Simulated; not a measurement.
Density of states of LiZn (Fd-3m, a = 6.095 Å, b = 6.095 Å, c = 6.095 Å, α = 90.00°, β = 90.00°, γ = 90.00°), in states per eV and primitive cell, averaged over bins of 0.4 eV. Computed with an electronic-structure code, DFT r2SCAN, scalar-relativistic, plane waves, PAW.

Plane waves to 500 eV, a k mesh through Γ of 12×12×12 on the computed 4-atom cell and Gaussian smearing (0.10 eV); no spin polarisation.

The cell is relaxed at this level. The states (both spins) are summed by tetrahedra on a 18×18×18 mesh at the self-consistent density. Energies are bin centres; the table starts no lower than −8 eV and ends at 6 eV, or lower where the solved bands end.

It is a metal at this level.

| E − E_F (eV) | total | Zn 3d | Zn 4s | Li 2s | Li 1s |
| --- | --- | --- | --- | --- | --- |
| -7.85 | 1.57 | 1.16 | 0.20 | 0.18 | 0.01 |
| -7.45 | 27.56 | 26.42 | 0.84 | 0.25 | 0.01 |
| -7.05 | 19.51 | 19.13 | 0.18 | 0.16 | 0.01 |
| -6.65 | 2.56 | 2.24 | 0.15 | 0.16 | 0.01 |
| -6.25 | 0.73 | 0.23 | 0.29 | 0.19 | 0.01 |
| -5.85 | 0.93 | 0.21 | 0.51 | 0.19 | 0.01 |
| -5.45 | 0.93 | 0.15 | 0.62 | 0.14 | 0.00 |
| -5.05 | 0.66 | 0.08 | 0.49 | 0.07 | 0.00 |
| -4.65 | 0.44 | 0.04 | 0.34 | 0.04 | 0.00 |
| -4.25 | 0.09 | 0.01 | 0.07 | 0.01 | 0.00 |
| -3.85 | 0.76 | 0.03 | 0.45 | 0.24 | 0.00 |
| -3.45 | 1.24 | 0.04 | 0.73 | 0.38 | 0.00 |
| -3.05 | 0.68 | 0.02 | 0.42 | 0.17 | 0.00 |
| -2.65 | 0.50 | 0.01 | 0.31 | 0.11 | 0.00 |
| -2.25 | 0.39 | 0.01 | 0.24 | 0.08 | 0.00 |
| -1.85 | 0.96 | 0.02 | 0.23 | 0.53 | 0.00 |
| -1.45 | 1.18 | 0.02 | 0.27 | 0.54 | 0.00 |
| -1.05 | 1.40 | 0.02 | 0.25 | 0.46 | 0.00 |
| -0.65 | 1.41 | 0.01 | 0.22 | 0.36 | 0.00 |
| -0.25 | 1.27 | 0.01 | 0.19 | 0.27 | 0.00 |
| 0.15 | 1.13 | 0.01 | 0.15 | 0.19 | 0.00 |
| 0.55 | 0.99 | 0.01 | 0.12 | 0.13 | 0.00 |
| 0.95 | 0.86 | 0.01 | 0.09 | 0.09 | 0.00 |
| 1.35 | 0.72 | 0.00 | 0.07 | 0.05 | 0.00 |
| 1.75 | 0.56 | 0.00 | 0.05 | 0.03 | 0.00 |
| 2.15 | 0.36 | 0.00 | 0.04 | 0.02 | 0.00 |
| 2.55 | 0.25 | 0.00 | 0.03 | 0.01 | 0.00 |
| 2.95 | 0.18 | 0.00 | 0.02 | 0.01 | 0.00 |
| 3.35 | 1.04 | 0.01 | 0.22 | 0.54 | 0.01 |
| 3.75 | 2.20 | 0.02 | 0.36 | 0.70 | 0.02 |
| 4.15 | 2.01 | 0.01 | 0.27 | 0.40 | 0.01 |
| 4.55 | 1.57 | 0.01 | 0.22 | 0.23 | 0.01 |
| 4.95 | 1.49 | 0.01 | 0.19 | 0.17 | 0.01 |
| 5.35 | 1.31 | 0.00 | 0.11 | 0.13 | 0.00 |
| 5.75 | 1.27 | 0.00 | 0.08 | 0.11 | 0.00 |

The columns after the total are the Löwdin projections on the occupied valence shells of the potentials. The rest of the total lies in shells that are empty in the free atom, which aren't projected, and between the atoms.

Cost: 1 run of about 1.3 core-minutes, on Arm Neoverse V1 (shared hosts).